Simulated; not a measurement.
# InHg at several levels of theory

One geometry, relaxed with PBE, and single points on it; plane waves with PAW potentials, scalar-relativistic unless the row names spin-orbit coupling. No spin polarisation. Meshes are on the primitive cell of 2 atoms. Gaps are the least over mesh and band path; pressure is positive in compression. Smearing is Gaussian, 0.10 eV.

Space group R-3m:H (No. 166). a = 3.695 Å, b = 3.695 Å, c = 13.835 Å, α = 90.00°, β = 90.00°, γ = 120.00°
```json
{"atom": "In", "site": "3b", "symmetry": "-3m", "x": "0.6667", "y": "0.3333", "z": "0.8333"}
{"atom": "Hg", "site": "3a", "symmetry": "-3m", "x": "0.0000", "y": "0.0000", "z": "0.0000"}
```

```
                       level cutoff (eV) k mesh gap (eV) pressure (GPa) rough cost with bands (core-min)
                         PBE          420  12×12×12         0             0.0                               0.6
                      r2SCAN          500  12×12×12         0            -1.9                               1.2
PBE with spin-orbit coupling          420  12×12×12         0            -0.6                               1.6
                      PBEsol          420  12×12×12         0            -3.3                               0.6
```

Spin-orbit coupling is left out except in a row that names it, which matters for the bands of heavy elements.

Hardware used for the timed runs behind this: one thread of Arm Neoverse V2. The hosts were shared with other jobs. The program was a development build.
